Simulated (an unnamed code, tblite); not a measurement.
# ScF₃ with GFN1-xTB from a Python script

These are simulated results from tblite 0.8.0, not measurements. The cell began as a measured structure and was relaxed with r2SCAN in plane waves (unnamed code). All runs are without spin polarisation.

It is cubic, Pm-3m (No. 221); conventional cell a = 4.030 Å, 16.36 Å³ an atom. Around Sc lie 6 F at 2.01 Å; around F lie 2 Sc at 2.01 Å.

tblite solves periodic systems at the zone centre alone, so the script builds a cluster of 3×3×3 conventional cells (108 atoms), which folds in a coarse mesh of k points.

run.py reads:

```python
import json
from ase import Atoms
from ase.build import make_supercell
from ase.units import Bohr, GPa, Hartree
from tblite.interface import Calculator

atoms = Atoms(['Sc', 'F', 'F', 'F'],
              cell=[[2.84936, 1.645079, 2.326737], [-2.84936, 1.645079, 2.326737], [-0.0, -3.290157, 2.326737]],
              scaled_positions=[[0.0, 0.0, -0.0], [0.5, 0.0, 1.0], [1.0, 0.5, 0.0], [0.0, 1.0, 0.5]],
              pbc=True)
cluster = make_supercell(atoms, [[0, -3, 0], [0, 0, -3], [3, 0, 0]])
calc = Calculator('GFN1-xTB', cluster.numbers, cluster.positions / Bohr, lattice=cluster.cell[:] / Bohr, periodic=cluster.pbc)
calc.set('temperature', 0.02 / Hartree)
calc.set('max-iter', 150)
res = calc.singlepoint()
levels = res.get('orbital-energies') * Hartree
nv = round(res.get('orbital-occupations').sum() / 2)
cells = len(cluster) // len(atoms)
out = {'energy_per_cell': res.get('energy') * Hartree / cells, 'homo': levels[nv - 1], 'lumo': levels[nv],
       'stress': (-res.get('virial') * Hartree / cluster.get_volume() / GPa).tolist(), 'charges': res.get('charges')[:len(atoms)].tolist(), 'electrons': 2 * nv / cells}
json.dump(out, open('results.json', 'w'))
for key, value in out.items():
    print(key, value)
```

Command: `python run.py`.

Output:

```
------------------------------------------------------------
  cycle        total energy    energy error   density error
------------------------------------------------------------
      1     -428.5151162853  -4.2837505E+02   8.6625514E-01
      2     -449.8811895191  -2.1366073E+01   4.1632720E-01
      3     -450.0829130842  -2.0172357E-01   2.5228773E-01
      4     -449.3072227706   7.7569031E-01   1.4807803E-01
      5     -450.4743278489  -1.1671051E+00   3.1549095E-02
      6     -450.5477425809  -7.3414732E-02   2.2003248E-03
      7     -450.5476888207   5.3760203E-05   1.9039311E-03
      8     -450.5477483754  -5.9554787E-05   4.3973112E-04
      9     -450.5477499411  -1.5656798E-06   3.1034715E-04
     10     -450.5477512884  -1.3472362E-06   2.1337442E-04
     11     -450.5477530750  -1.7866399E-06   1.7108843E-05
     12     -450.5477530852  -1.0197766E-08   1.6094964E-06
------------------------------------------------------------

energy_per_cell -454.0751419115763
homo -16.10724114075727
lumo -14.328360901659766
stress [[0.761079016696724, -1.0167698874506508e-07, 7.188655103328575e-08], [-1.016769887190589e-07, 0.7610857120359144, -5.147397831681566e-06], [7.188655108024605e-08, -5.1473978316276255e-06, 0.7592135079878419]]
charges [0.9348382804955631, -0.31161305887817403, -0.3116131946803493, -0.3116127966084037]
electrons 24.0
```

The cycle table is in hartree for the whole cluster, and the lines after it are in eV (the energy for one cell). The printed stress is in GPa and positive in compression, and the pressure is its mean diagonal.

GFN1-xTB gives a gap of 1.78 eV. On the same cell, plane-wave PBE (unnamed code, 6×6×6 k points and the special points) gives a gap of 6.28 eV and r2SCAN a gap of 6.98 eV; on shared hosts these took about 3.1 and 7.3 core-seconds on the 4-atom cell. Semilocal gaps usually lie below measured ones. xTB was fitted to molecules, so gaps, charges and pressures of solids can be far off, and the gap also depends on the size of the cluster.

The same script was run on cells scaled at fixed shape and fractional coordinates:

```json
{"volume (Å³/atom)": "14.40", "energy (meV/atom)": "35.8", "pressure (GPa, positive in compression)": "5.49", "gap (eV)": "2.19"}
{"volume (Å³/atom)": "15.38", "energy (meV/atom)": "10.7", "pressure (GPa, positive in compression)": "2.83", "gap (eV)": "1.98"}
{"volume (Å³/atom)": "16.36", "energy (meV/atom)": "0.0", "pressure (GPa, positive in compression)": "0.76", "gap (eV)": "1.78"}
{"volume (Å³/atom)": "17.34", "energy (meV/atom)": "0.6", "pressure (GPa, positive in compression)": "-0.89", "gap (eV)": "1.58"}
{"volume (Å³/atom)": "18.32", "energy (meV/atom)": "10.4", "pressure (GPa, positive in compression)": "-2.24", "gap (eV)": "1.39"}
```

A Birch-Murnaghan fit puts the minimum at 16.78 Å³/atom, 2.6 % above the given cell, with a bulk modulus of 28.8 GPa at fixed shape.

xTB was fitted mostly to molecules, and a small cluster samples few k points, so gaps, pressures and kinks along a curve can be far from a solid's.
